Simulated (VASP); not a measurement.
# Al2O3 (P-6m2) in VASP: a series of runs

The runs below take Al2O3 through single point, with LDA.

Everything below comes from runs of VASP 6.6.1. Logs are shortened: lines on timing, memory, paths and dates and some standing lists are left out, and cuts for length are marked.

## 1. The structure

Symmetry: P-6m2, No. 187, hexagonal system. The conventional cell has a = 2.884 Å, b = 2.884 Å, c = 9.337 Å, α = 90.00°, β = 90.00°, γ = 120.00°. Al (site symmetry 3m) is surrounded by 3 O at 1.80 Å. O (site symmetry 3m) has 3 Al at 1.80 Å as nearest neighbours. O (site symmetry -6m2) has 6 Al at 2.18 Å as nearest neighbours.

Measurements of this composition are mostly on another form, of space group No. 167.

## 2. Single point, LDA

INCAR

```
SYSTEM = Al2O3
PREC     = Accurate       ! precision mode
ENCUT    = 250            ! plane-wave cutoff, eV
EDIFF    = 1E-7           ! SCF threshold, eV
ISMEAR   = 0              ! smearing method
SIGMA    = 0.05           ! smearing width, eV
LREAL    = .FALSE.        ! projectors in reciprocal space
LASPH    = .TRUE.         ! aspherical terms in the spheres
NELM     = 100            ! most SCF steps
ALGO     = Normal         ! electronic algorithm
ISIF     = 2              ! what is computed and relaxed
LWAVE    = .FALSE.        ! write WAVECAR
LCHARG   = .FALSE.        ! write CHGCAR
GGA      = CA             ! functional
NBANDS   = 20             ! bands
ADDGRID  = .FALSE.
```

KPOINTS

```
Automatic mesh
0
G
  9 9 3
  0 0 0
```

POSCAR

```
Al2O3
1.0
    2.8843249483      0.0000000000      0.0000000000
   -1.4421624742      2.4978986780      0.0000000000
    0.0000000000      0.0000000000      9.3367544600
Al O
2 3
Direct
    0.0000000000      0.0000000000      0.8500076700
    0.0000000000      0.0000000000      0.1499923300
    0.3333333333      0.6666666667      0.7776830800
    0.6666666667      0.3333333333      0.0000000000
    0.3333333333      0.6666666667      0.2223169200
```

Potentials or basis: VASP PAW LDA potentials, release 64 (Al, O).

Started as:

```
$ cat potpaw_LDA.64/Al/POTCAR potpaw_LDA.64/O/POTCAR > POTCAR
$ mpirun -np 1 vasp_std > vasp.out
```

OUTCAR:

```text
SYSTEM = Al2O3
   PREC = Accurate
   ENCUT = 250
   EDIFF = 1E-7
   ISMEAR = 0
   LREAL = .FALSE.
   LASPH = .TRUE.
   NELM = 100
   ISIF = 2
   GGA = CA

 Found     24 irreducible k-points:

 Following reciprocal coordinates:
            Coordinates               Weight
  0.000000  0.000000  0.000000      1.000000
  0.111111  0.000000  0.000000      6.000000
  0.222222  0.000000  0.000000      6.000000
  0.333333  0.000000  0.000000      6.000000
  0.444444  0.000000  0.000000      6.000000
  0.111111  0.111111  0.000000      6.000000
   k-points           NKPTS =     24   k-points in BZ     NKDIM =     24   number of bands    NBANDS=     20
   number of dos      NEDOS =    301   number of ions     NIONS =      5
   total plane-waves  NPLWV =  12288
   dimension x,y,z NGX =    16 NGY =   16 NGZ =   48
   dimension x,y,z NGXF=    32 NGYF=   32 NGZF=   96
   ions per type =               2   3
   NGX,Y,Z   is equivalent  to a cutoff of   9.22,  9.22,  8.55 a.u.
   NGXF,Y,Z  is equivalent  to a cutoff of  18.44, 18.44, 17.09 a.u.
 SYSTEM =  Al2O3
   PREC   = accura    normal or accurate (medium, high low for compatibility)
   ISTART =      0    job   : 0-new  1-cont  2-samecut
   ICHARG =      2    charge: 1-file 2-atom 10-const
   ISPIN  =      1    spin polarized calculation?
   LNONCOLLINEAR =      F non collinear calculations
   LSORBIT =      F    spin-orbit coupling
   LASPH  =      T    aspherical Exc in radial PAW
   ENCUT  =  250.0 eV  18.37 Ry    4.29 a.u.   3.72  3.72 12.04*2*pi/ulx,y,z
   NELM   =    100;   NELMIN=  2; NELMDL= -5     # of ELM steps
   EDIFF  = 0.1E-06   stopping-criterion for ELM
   LREAL  =      F    real-space projection
   EDIFFG = 0.1E-05   stopping-criterion for IOM
   NSW    =      0    number of steps for IOM
   IBRION =     -1    ionic relax: 0-MD 1-quasi-New 2-CG
   NFREE  =      0    steps in history (QN), initial steepest desc. (CG)
   ISIF   =      2    stress and relaxation
   ISYM   =      2    0-nonsym 1-usesym 2-fastsym
   POTIM  = 0.5000    time-step for ionic-motion
   TEBEG  =    0.0;   TEEND  =   0.0 temperature during run
   PSTRESS=    0.0 pullay stress
   NELECT =      24.0000    total number of electrons
   NUPDOWN=      -1.0000    fix difference up-down
   EMIN   =  10.00;   EMAX   =-10.00  energy-range for DOS
   EFERMI =   0.00;   METHOD = LEGACY
   ISMEAR =     0;   SIGMA  =   0.05  broadening in eV -4-tet -1-fermi 0-gaus
   EFERMI_NEDOS =   21; number of points for ismear=-14 and -15
   IALGO  =     38    algorithm
   IMIX   =      4    mixing-type and parameters
     AMIX     =   0.40;   BMIX     =  1.00
     AMIX_MAG =   1.60;   BMIX_MAG =  1.00
  volume/ion in A,a.u.               =      13.45        90.79
  Fermi-wavevector in a.u.,A,eV,Ry     =   1.161111  2.194181 18.343074  1.348178
  Thomas-Fermi vector in A             =   2.297686
   LORBIT       =      0    0 simple, 1 ext, 2 COOP (PROOUT), +10 PAW based schemes
   GGA     = CA    functional components
   LHFCALC =     F    Hartree Fock is set to
   AEXX    =    0.0000 exact exchange contribution
   IVDW    =     0    specifies the selected vdW correction
   LEPSILON=     F    determine dielectric tensor
   LRPA    =     F    only Hartree local field effects (RPA)
 non-spin polarized calculation
 Gauss-broadening in eV      SIGMA  =   0.05
  energy-cutoff  :      250.00
  volume of cell :       67.27
 maximum number of plane-waves:       618
 NGX is ok and might be reduce to    16
   NGX =  7   NGY =  7   NGZ = 25

 number of electron      23.9999963 magnetization

 Free energy of the ion-electron system (eV)
  ---------------------------------------------------
  ext. energy  EPLUGINS =         0.00000000
  ---------------------------------------------------
  free energy    TOTEN  =       -41.29895619 eV

  energy without entropy =      -41.29895619  energy(sigma->0) =      -41.29895619

 E-fermi :   0.7355     XC(G=0):  -8.9072

 val. band max:        0.4464532120   @ k =   0.3333   0.3333   0.0000
 cond. band min:       5.1380321065   @ k =   0.0000   0.0000   0.0000
 fundamental gap:      4.6915788945
 Fermi energy:         0.7354731171

 k-point     1 :       0.0000    0.0000    0.0000
  band No.  band energies     occupation
      1     -18.2703      2.00000
      2     -17.2774      2.00000
      3     -16.1027      2.00000
      4      -4.5726      2.00000
      5      -1.7204      2.00000
      6      -1.0964      2.00000
[... 12 lines left out ...]
     19      15.2447      0.00000
     20      15.2494      0.00000

 k-point     2 :       0.1111    0.0000    0.0000
  band No.  band energies     occupation
      1     -18.1270      2.00000
      2     -17.1591      2.00000
      3     -16.0525      2.00000
      4      -4.4890      2.00000
      5      -2.0990      2.00000
      6      -1.4634      2.00000
[... 12 lines left out ...]
     19      14.1655      0.00000
     20      15.2920      0.00000

 k-point     3 :       0.2222    0.0000    0.0000
  band No.  band energies     occupation
      1     -17.7174      2.00000
      2     -16.8549      2.00000
      3     -15.9196      2.00000
      4      -4.4050      2.00000
      5      -3.2585      2.00000
      6      -2.3645      2.00000
[... 12 lines left out ...]
     19      13.5169      0.00000
     20      14.1065      0.00000

 k-point     4 :       0.3333    0.0000    0.0000
  band No.  band energies     occupation
      1     -17.1446      2.00000
      2     -16.4914      2.00000
      3     -15.8046      2.00000
      4      -4.8001      2.00000
      5      -4.5780      2.00000
      6      -3.2744      2.00000
[... 12 lines left out ...]
     19      13.4899      0.00000
     20      14.3011      0.00000

 k-point     5 :       0.4444    0.0000    0.0000
  band No.  band energies     occupation
      1     -16.6090      2.00000
      2     -16.2225      2.00000
      3     -15.8700      2.00000
      4      -5.3855      2.00000
      5      -5.2998      2.00000
      6      -3.8776      2.00000
[... 12 lines left out ...]
     19      13.9749      0.00000
     20      14.5995      0.00000

 k-point     6 :       0.1111    0.1111    0.0000
  band No.  band energies     occupation
      1     -17.8518      2.00000
      2     -16.9474      2.00000
      3     -15.9513      2.00000
      4      -4.3741      2.00000
      5      -2.7511      2.00000
      6      -2.3059      2.00000
[... 12 lines left out ...]
     19      13.6200      0.00000
     20      14.3087      0.00000

 [... further k-points ...]
[... 5 lines left out ...]
  --------------------------------------------------------------------------------------
  -------------------------------------------------------------------------------------
  Total      -32.1934856    -32.1934856    -32.2929176      0.0000000      0.0000000     -0.0000000
  in kB     -766.7674005   -766.7674005   -769.1356205      0.0000000      0.0000000     -0.0000000
  external PRESSURE =    -767.5568072 kB  Pullay stress =       0.0000000 kB

 VOLUME and BASIS-vectors are now :
 -----------------------------------------------------------------------------
  energy-cutoff  :      250.00
  volume of cell :       67.27
      direct lattice vectors                 reciprocal lattice vectors
     2.884324948  0.000000000  0.000000000     0.346701574  0.200168247  0.000000000
    -1.442162474  2.497898678  0.000000000     0.000000000  0.400336494  0.000000000
     0.000000000  0.000000000  9.336754460     0.000000000  0.000000000  0.107103598

 POSITION                                       TOTAL-FORCE (eV/Angst)
 -----------------------------------------------------------------------------------
      0.00000      0.00000      7.93631        -0.000000     -0.000000     -0.089943
      0.00000      0.00000      1.40044        -0.000000      0.000000      0.089943
     -0.00000      1.66527      7.26104         0.000000     -0.000000      0.492504
      1.44216      0.83263      0.00000         0.000000      0.000000      0.000000
     -0.00000      1.66527      2.07572         0.000000      0.000000     -0.492504
 -----------------------------------------------------------------------------------
    total drift:                               -0.000004      0.000002     -0.000000

  FREE ENERGIE OF THE ION-ELECTRON SYSTEM (eV)
  ---------------------------------------------------
  free  energy   TOTEN  =       -41.2989561939 eV

  energy  without entropy=      -41.2989561939  energy(sigma->0) =      -41.29895619
```

Run time: 6.5 s. Hardware: 1 thread of Intel Xeon Platinum 8488C (Sapphire Rapids), shared host; peak memory 0.12 GiB.

The run converged, but a check on its numbers failed (symmetry, net force, bounds or a known fault of this set-up), so they aren't taken as properties of the crystal.

Caveat: the cutoff lies under the usual one of these potentials, so the numbers hold a large basis-set error; the pressure on the cell as given is tens of GPa; an odd mesh through Γ misses points on the zone boundary, where band edges often lie.

## 3. Single point, LDA

INCAR: that of step 2 with these lines changed.

```diff
@@ -2,6 +2,6 @@
 PREC     = Accurate       ! precision mode
-ENCUT    = 250            ! plane-wave cutoff, eV
+ENCUT    = 400            ! plane-wave cutoff, eV
 EDIFF    = 1E-7           ! SCF threshold, eV
 ISMEAR   = 0              ! smearing method
-SIGMA    = 0.05           ! smearing width, eV
+SIGMA    = 0.5            ! smearing width, eV
 LREAL    = .FALSE.        ! projectors in reciprocal space
```

KPOINTS

```
Automatic mesh
0
G
  8 8 2
  0 0 0
```

POSCAR is that of step 2.

Potentials or basis: VASP PAW LDA potentials, release 64 (Al, O).

Started as:

```
$ cat potpaw_LDA.64/Al/POTCAR potpaw_LDA.64/O/POTCAR > POTCAR
$ mpirun -np 1 vasp_std > vasp.out
```

Run time: 13 s. Hardware: 1 thread of Intel Xeon Platinum 8488C (Sapphire Rapids), shared host; peak memory 0.14 GiB.

The run converged, but some of its settings lie outside the range that counts as converged, so its numbers aren't taken as properties of the crystal.

What came out:

* Free energy: -40.1655 eV
* Largest force: 0.488 eV/Å
* Band gap on the k mesh: 4.75 eV, indirect (least direct gap 5.00 eV)

Caveat: the cutoff is under 1.25 times the usual one of these potentials, so pressure, stress and relaxed cells hold a basis-set (Pulay) error.

## 4. Single point, LDA

INCAR: that of step 3 with these lines changed.

```diff
@@ -5,3 +5,3 @@
 ISMEAR   = 0              ! smearing method
-SIGMA    = 0.5            ! smearing width, eV
+SIGMA    = 0.1            ! smearing width, eV
 LREAL    = .FALSE.        ! projectors in reciprocal space
```

KPOINTS is that of step 3.

POSCAR is that of step 3.

Started as:

```
$ cat potpaw_LDA.64/Al/POTCAR potpaw_LDA.64/O/POTCAR > POTCAR
$ mpirun -np 1 vasp_std > vasp.out
```

It took 13 s on 1 thread of Intel Xeon Platinum 8488C (Sapphire Rapids), shared host; peak memory 0.14 GiB.

These settings aren't checked as converged: the numbers below hold their error.

What came out:

```yaml
Free_energy: -40.1655 eV
Largest_force: 0.488 eV/Å
Band_gap_on_the_k_mesh: 4.75 eV, indirect (least direct gap 5.00 eV)
```

Caveat: the cutoff is under 1.25 times the usual one of these potentials, so pressure, stress and relaxed cells hold a basis-set (Pulay) error.

## 5. Single point, LDA

INCAR: that of step 4 with these lines changed.

```diff
@@ -1,3 +1,3 @@
 SYSTEM = Al2O3
-PREC     = Accurate       ! precision mode
+PREC     = Low            ! precision mode
 ENCUT    = 400            ! plane-wave cutoff, eV
@@ -5,3 +5,3 @@
 ISMEAR   = 0              ! smearing method
-SIGMA    = 0.1            ! smearing width, eV
+SIGMA    = 0.05           ! smearing width, eV
 LREAL    = .FALSE.        ! projectors in reciprocal space
```

KPOINTS is that of step 4.

POSCAR is that of step 4.

Started as:

```
$ cat potpaw_LDA.64/Al/POTCAR potpaw_LDA.64/O/POTCAR > POTCAR
$ mpirun -np 1 vasp_std > vasp.out
```

It took 7.5 s on 1 thread of Intel Xeon Platinum 8488C (Sapphire Rapids), shared host; peak memory 0.11 GiB.

These settings aren't checked as converged: the numbers below hold their error.

Results:

| Item | Value |
| --- | --- |
| Free energy | -40.1786 eV |
| Largest force | 0.488 eV/Å |
| Band gap on the k mesh | 4.75 eV, indirect (least direct gap 5.00 eV) |

Caveat: the cutoff is under 1.25 times the usual one of these potentials, so pressure, stress and relaxed cells hold a basis-set (Pulay) error.
